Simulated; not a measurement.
# Rb2O: a listed cell, distorted in several ways, part 2 of 2

A set of self-consistent runs on Rb2O under swapped elements, distortions that keep the symmetry, to map its energy surface near the listed cell.

DFT PBE, scalar-relativistic, plane waves, PAW. Earlier steps stand in the parts before.

## Step 4: A distortion that keeps the symmetry

Against the listed cell: strain xx, yy, zz, yz, xz, xy = -2.7, -2.7, -2.7, +0.0, +0.0, +0.0 %.

input.yaml reads:

```yaml
crystal:
  lattice:
    - [0.0, 3.2785382, 3.2785382]
    - [3.2785382, 0.0, 3.2785382]
    - [3.2785382, 3.2785382, 0.0]
  atoms:
    - { symbol: Rb, position: [0.25, 0.25, 0.25] }
    - { symbol: Rb, position: [0.75, 0.75, 0.75] }
    - { symbol: O, position: [0.0, 0.0, 0.0] }
basis:
  ecutwfc: 420
kpoints:
  mp_grid: { grid: [8, 8, 8] }
hamiltonian:
  xc: pbe
scf:
  occupations: { method: gaussian, width: 0.02 }
output:
  forces: true
  stress: true
  eigenvalues: true
```

Standard output:

```text
Warning: RAYON_NUM_THREADS=1 ignored (pool sized by the plan → 1); use --threads N
Engine: dft, x86_64-unknown-linux-gnu
Pseudopotentials: kind: paw
Pseudopotential: Rb, paw, valence charge 9, recommended cutoff 420 eV (normal), Rb.paw
Pseudopotential: O, paw, valence charge 6, recommended cutoff 420 eV (normal), O.paw
Functional definition: PBE
  parameter kappa = 0.804
  parameter beta = 0.06672455060314922
  exchange = pbe_x(kappa = kappa, mu = beta*pi^2/3)
  correlation = pbe_c(beta = beta)
Crystal: 3 atoms, lattice volume = 70.481 Å³
Basis set: ecut = 420 eV, 1411 PW (Γ), exchange–correlation on 64×64×64 points (8 copies of the dense FFT grid, shifted against one another)
Bands: 16, of which v1, the nominal top of the filled ones, is band 12 counted from 1 (11 counted from 0)
Symmetry: 48 space group operations
Space group: Fm-3m (ITA 225), of the structure as read, at distance tolerance 4.1e-5 Å
k-points: 29 of 512
Non-local potential: Rb, projectors of the file, l = 0: 3, l = 1: 2, l = 2: 2
Non-local potential: O, projectors of the file, l = 0: 2, l = 1: 2, l = 2: 1
PAW form: soft (Blöchl's): semilocal exchange-correlation on the pseudo side does not see the compensation charge
PAW one-centre angular grid: Rb, 110 points (default); XC on 64 Gauss nodes
PAW one-centre angular grid: O, 110 points (default); XC on 64 Gauss nodes
Initial density: superposition of atomic densities (neutral atoms: chi_scale 0, normalization atom), corrected by the library's trained network
Initial wavefunctions: pseudopotential atomic-orbital guess
Functional: x = pbe(κ = 0.804, μ = 0.2195149727645171), c = pbe(β = 0.06672455060314922)
SCF iter   1: F=—  HF=-7102.223888 eV  |F-HF|=—  |Δ(HF+E_count)|=         —  Δρ=2.78e-3  dr2=7.00e-3  ethr=1.77e-3  ⟨swp⟩=8.1  Hψ=2885  notcnv=0
preconditioner: auto → none  [insulator: Δε(μ)=1.690 eV  Ē_g=13.170 eV  σ=0.020 eV  W_gap=1.00  n_scr=14 (ndim 8)  ℏωp=19.8 eV  f_vac=0.085  D(μ)=0.00/eV (n_scr^D=0)  ε∞_Penn≈3.3]
SCF iter   2: F=—  HF=-7102.225431 eV  |F-HF|=—  |Δ(HF+E_count)|=   1.54e-3  Δρ=4.19e-3  dr2=1.16e-2  ethr=2.92e-5  ⟨swp⟩=2.4  Hψ=1115  notcnv=0
SCF iter   3: F=—  HF=-7102.223279 eV  |F-HF|=—  |Δ(HF+E_count)|=   2.15e-3  Δρ=3.43e-4  dr2=8.89e-5  ethr=2.92e-5  ⟨swp⟩=2.0  Hψ=865  notcnv=0
SCF iter   4: F=—  HF=-7102.223390 eV  |F-HF|=—  |Δ(HF+E_count)|=   1.11e-4  Δρ=2.85e-4  dr2=6.26e-5  ethr=3.70e-7  ⟨swp⟩=2.0  Hψ=910  notcnv=0
SCF iter   5: F=—  HF=-7102.223373 eV  |F-HF|=—  |Δ(HF+E_count)|=   1.69e-5  Δρ=1.02e-4  dr2=8.51e-6  ethr=2.61e-7  ⟨swp⟩=2.1  Hψ=791  notcnv=0
SCF iter   6: F=—  HF=-7102.223372 eV  |F-HF|=—  |Δ(HF+E_count)|=   1.19e-6  Δρ=2.13e-5  dr2=3.80e-7  ethr=3.55e-8  ⟨swp⟩=3.0  Hψ=790  notcnv=0
SCF iter   7: F=-7102.223372 eV  HF=-7102.223372 eV  |F-HF|=5.34e-10  |Δ(HF+E_count)|=   6.97e-8  Δρ=1.16e-6  dr2=5.47e-10  ethr=4.17e-10  ⟨swp⟩=6.9  Hψ=2296  notcnv=0
SCF 1 converged in 7 iterations: F = -7102.223372 eV  dr2 = 5.47e-10
SCF converged after 7 iterations
Free energy (F): -7102.223372 eV
Harris-Foulkes:  -7102.223372 eV  (|F-HF|=5.34e-10)
Internal energy: -7102.223372 eV  (E = F + TS)
E sigma→0 (E₀):  -7102.223372 eV
Fermi energy:    7.592862 eV
--- Per-component energies (eV) ---
  E_band       = -104.082634
  E_kinetic    = 564.094010
  E_local      = -1315.252400  (includes V_loc(G=0)·N_el)
  E_nonlocal   = 394.711146
  E_hartree    = 366.844996
  E_xc         = -338.458569
  E_vxc        = -372.687682  (∫ρ·V_xc dr)
  E_paw        = -5393.337386  (= ΣΔE_a)
  E_vpaw       = -108.640543  (= ΣTr[D̂ρ^β])
  E_aug_tail   = 0.002377  (compensation charges beyond the density's cutoff)
  E_ewald      = -1380.827546
  E_smearing   = -0.000000  (= −TS)
  E_closure    = 0.000000  (closes the sum)
  Σ components = -7102.223372   (vs F -7102.223372, Δ=0.00e0)
--- Forces (eV/Å), atoms counted from 1 ---
  atom   1  Rb     0.00000000    -0.00000000    -0.00000000
  atom   2  Rb     0.00000000    -0.00000000    -0.00000000
  atom   3  O     -0.00000000     0.00000000     0.00000000
  max |Σ_I F_I| component: 6.48e-17 eV/Å
--- Stress (GPa, compression-positive) ---
        4.376120       0.000000       0.000000
        0.000000       4.376120       0.000000
       -0.000000      -0.000000       4.376120
  P = ⅓ Tr σ = 4.3761 GPa (43.761 kbar)
--- Band table (eV; the first three rows and the last of 29) ---
  k-point 0: bands = ["-20.1023", "-19.4456", "-7.7690", "-4.4606", "-4.4606", "-4.4606", "-3.2767", "-3.2767", "-3.2767", "5.8897", "5.8897", "5.8897", "8.4827", "11.2279", "11.2279", "12.9513"]
  k-point 1: bands = ["-20.0763", "-19.4696", "-7.8055", "-4.4485", "-4.4291", "-4.4291", "-3.3386", "-3.3386", "-3.2932", "5.8913", "5.9565", "5.9565", "8.9070", "11.4149", "11.4149", "12.6667"]
  k-point 2: bands = ["-20.0025", "-19.5383", "-7.8961", "-4.3796", "-4.3345", "-4.3345", "-3.5056", "-3.5056", "-3.3754", "6.0281", "6.1231", "6.1231", "9.7625", "11.9198", "11.9198", "12.3555"]
  k-point 28: bands = ["-19.7579", "-19.7579", "-8.1640", "-5.0105", "-4.3731", "-4.0134", "-4.0134", "-2.9671", "-2.9632", "6.3635", "6.3635", "6.6311", "9.8771", "12.4084", "12.4084", "13.1895"]
```

It took 1.2 s on 1 thread of an x86-64 CPU, shared host; peak memory 0.39 GiB.

## Step 5: A change within the space group

What differs from the listed cell: strain xx, yy, zz, yz, xz, xy = -1.1, -1.1, -1.1, +0.0, +0.0, +0.0 %.

Edit input.yaml of step 4 so:

```diff
@@ -2,5 +2,5 @@
   lattice:
-    - [0.0, 3.2785382, 3.2785382]
-    - [3.2785382, 0.0, 3.2785382]
-    - [3.2785382, 3.2785382, 0.0]
+    - [0.0, 3.3329637, 3.3329637]
+    - [3.3329637, 0.0, 3.3329637]
+    - [3.3329637, 3.3329637, 0.0]
   atoms:
```

Standard output:

```text
Warning: RAYON_NUM_THREADS=1 ignored (pool sized by the plan → 1); use --threads N
Engine: dft, x86_64-unknown-linux-gnu
Pseudopotentials: kind: paw
Pseudopotential: Rb, paw, valence charge 9, recommended cutoff 420 eV (normal), Rb.paw
Pseudopotential: O, paw, valence charge 6, recommended cutoff 420 eV (normal), O.paw
Functional definition: PBE
  parameter kappa = 0.804
  parameter beta = 0.06672455060314922
  exchange = pbe_x(kappa = kappa, mu = beta*pi^2/3)
  correlation = pbe_c(beta = beta)
Crystal: 3 atoms, lattice volume = 74.049 Å³
Basis set: ecut = 420 eV, 1459 PW (Γ), exchange–correlation on 64×64×64 points (8 copies of the dense FFT grid, shifted against one another)
Bands: 16, of which v1, the nominal top of the filled ones, is band 12 counted from 1 (11 counted from 0)
Symmetry: 48 space group operations
Space group: Fm-3m (ITA 225), of the structure as read, at distance tolerance 4.2e-5 Å
k-points: 29 of 512
Non-local potential: Rb, projectors of the file, l = 0: 3, l = 1: 2, l = 2: 2
Non-local potential: O, projectors of the file, l = 0: 2, l = 1: 2, l = 2: 1
PAW form: soft (Blöchl's): semilocal exchange-correlation on the pseudo side does not see the compensation charge
PAW one-centre angular grid: Rb, 110 points (default); XC on 64 Gauss nodes
PAW one-centre angular grid: O, 110 points (default); XC on 64 Gauss nodes
Initial density: superposition of atomic densities (neutral atoms: chi_scale 0, normalization atom), corrected by the library's trained network
Initial wavefunctions: pseudopotential atomic-orbital guess
Functional: x = pbe(κ = 0.804, μ = 0.2195149727645171), c = pbe(β = 0.06672455060314922)
SCF iter   1: F=—  HF=-7102.299070 eV  |F-HF|=—  |Δ(HF+E_count)|=         —  Δρ=1.75e-3  dr2=2.76e-3  ethr=1.77e-3  ⟨swp⟩=7.4  Hψ=2834  notcnv=0
preconditioner: auto → none  [insulator: Δε(μ)=1.545 eV  Ē_g=13.054 eV  σ=0.020 eV  W_gap=1.00  n_scr=14 (ndim 8)  ℏωp=19.3 eV  f_vac=0.085  D(μ)=0.00/eV (n_scr^D=0)  ε∞_Penn≈3.2]
SCF iter   2: F=—  HF=-7102.300028 eV  |F-HF|=—  |Δ(HF+E_count)|=   9.57e-4  Δρ=2.53e-3  dr2=4.38e-3  ethr=1.15e-5  ⟨swp⟩=2.1  Hψ=1102  notcnv=0
SCF iter   3: F=—  HF=-7102.299285 eV  |F-HF|=—  |Δ(HF+E_count)|=   7.43e-4  Δρ=3.43e-4  dr2=1.05e-4  ethr=1.15e-5  ⟨swp⟩=2.0  Hψ=845  notcnv=0
SCF iter   4: F=—  HF=-7102.299392 eV  |F-HF|=—  |Δ(HF+E_count)|=   1.08e-4  Δρ=3.25e-4  dr2=8.99e-5  ethr=4.38e-7  ⟨swp⟩=2.0  Hψ=901  notcnv=0
SCF iter   5: F=—  HF=-7102.299382 eV  |F-HF|=—  |Δ(HF+E_count)|=   1.04e-5  Δρ=1.34e-4  dr2=1.59e-5  ethr=3.75e-7  ⟨swp⟩=2.0  Hψ=656  notcnv=0
SCF iter   6: F=—  HF=-7102.299379 eV  |F-HF|=—  |Δ(HF+E_count)|=   2.74e-6  Δρ=3.84e-5  dr2=1.28e-6  ethr=6.64e-8  ⟨swp⟩=2.1  Hψ=567  notcnv=0
SCF iter   7: F=-7102.299379 eV  HF=-7102.299379 eV  |F-HF|=5.09e-9  |Δ(HF+E_count)|=   1.54e-7  Δρ=2.62e-6  dr2=8.29e-9  ethr=4.17e-10  ⟨swp⟩=4.6  Hψ=2362  notcnv=0
SCF 1 converged in 7 iterations: F = -7102.299379 eV  dr2 = 8.29e-9
SCF converged after 7 iterations
Free energy (F): -7102.299379 eV
Harris-Foulkes:  -7102.299379 eV  (|F-HF|=5.09e-9)
Internal energy: -7102.299379 eV  (E = F + TS)
E sigma→0 (E₀):  -7102.299379 eV
Fermi energy:    7.057646 eV
--- Per-component energies (eV) ---
  E_band       = -115.686688
  E_kinetic    = 562.573836
  E_local      = -1347.654707  (includes V_loc(G=0)·N_el)
  E_nonlocal   = 394.546658
  E_hartree    = 377.648223
  E_xc         = -337.912152
  E_vxc        = -371.929294  (∫ρ·V_xc dr)
  E_paw        = -5393.224229  (= ΣΔE_a)
  E_vpaw       = -108.519499  (= ΣTr[D̂ρ^β])
  E_aug_tail   = 0.002369  (compensation charges beyond the density's cutoff)
  E_ewald      = -1358.279377
  E_smearing   = -0.000000  (= −TS)
  E_closure    = -0.000000  (closes the sum)
  Σ components = -7102.299379   (vs F -7102.299379, Δ=0.00e0)
--- Forces (eV/Å), atoms counted from 1 ---
  atom   1  Rb     0.00000000     0.00000000     0.00000000
  atom   2  Rb     0.00000000     0.00000000    -0.00000000
  atom   3  O     -0.00000000     0.00000000     0.00000000
  max |Σ_I F_I| component: 5.55e-17 eV/Å
--- Stress (GPa, compression-positive) ---
        2.521845       0.000000       0.000000
        0.000000       2.521845      -0.000000
        0.000000       0.000000       2.521845
  P = ⅓ Tr σ = 2.5218 GPa (25.218 kbar)
--- Band table (eV; the first three rows and the last of 29) ---
  k-point 0: bands = ["-20.5762", "-20.0180", "-8.1752", "-4.9273", "-4.9273", "-4.9273", "-3.8586", "-3.8586", "-3.8586", "5.5291", "5.5291", "5.5291", "7.8618", "10.7670", "10.7670", "12.3466"]
  k-point 1: bands = ["-20.5541", "-20.0384", "-8.2056", "-4.9151", "-4.8980", "-4.8980", "-3.9132", "-3.9132", "-3.8763", "5.5153", "5.5886", "5.5886", "8.2748", "10.9355", "10.9355", "12.0730"]
  k-point 2: bands = ["-20.4913", "-20.0968", "-8.2810", "-4.8510", "-4.8105", "-4.8105", "-4.0611", "-4.0611", "-3.9555", "5.6159", "5.7365", "5.7365", "9.1229", "11.3941", "11.3941", "11.7422"]
  k-point 28: bands = ["-20.2841", "-20.2841", "-8.5020", "-5.4091", "-4.8709", "-4.5161", "-4.5161", "-3.5879", "-3.5843", "5.9243", "5.9243", "6.1994", "9.3556", "11.7941", "11.7941", "12.6088"]
```

Run time: 1.2 s. Hardware: 1 thread of an x86-64 CPU, shared host; peak memory 0.39 GiB.

## Step 6: All points side by side

The summary covers parts 1 to 2.

```
step                                              case  energy (meV/atom)  pressure (GPa)  largest force (eV/Å)  gap on the mesh (eV)
   3  substitution of an element, cell strained: O → S                n/a             4.4                  0.00                  2.36
   4              a distortion that keeps the symmetry               +0.0             4.4                  0.00                  1.78
   5                   a change within the space group              -25.3             2.5                  0.00                  1.61
```

Energies are counted from step 4, with the smearing taken to zero. Other atoms or functionals have another zero of energy (n/a). 

In words: Among the distorted cells of the listed formula and level the gap runs from 1.61 eV to 1.78 eV.

These are semilocal Kohn-Sham gaps, which aren't the measured quantity. Such gaps usually fall short of the measured ones.
